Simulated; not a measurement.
Run times of several calculations on TaNO

Cell: 12 atoms, space group P2_1/c, a = 4.990 Å, b = 5.050 Å, c = 5.200 Å, α = 90.00°, β = 99.80°, γ = 90.00°.

All runs are DFT with the program on 1 thread of Intel Xeon Platinum 8175M CPU @ 2.50GHz (Skylake/Cascade Lake) (x86_64; 8 cores open to the job, memory cap 3.0 GiB, no GPU), a shared host.

Task: Rank the runs by wall time, shortest first.
A. single point at relaxed positions, r2SCAN, gradients read without the response of the cores, 500 eV, 5×5×5 k-points, smearing 0.02 eV
B. single point at relaxed positions, PBE with spin–orbit coupling, gradients read without the response of the cores, 420 eV, 5×5×5 k-points, smearing 0.02 eV
C. relaxation of the ions, PBE, gradients read without the response of the cores, 420 eV, 5×5×5 k-points, smearing 0.02 eV
D. single point, PBE, gradients read without the response of the cores, 420 eV, 5×5×5 k-points, smearing 0.02 eV

Result: D (24 s, 0.58 GiB), A (50 s, 0.86 GiB), C (98 s, 0.62 GiB), B (2.6 min, 1.2 GiB).
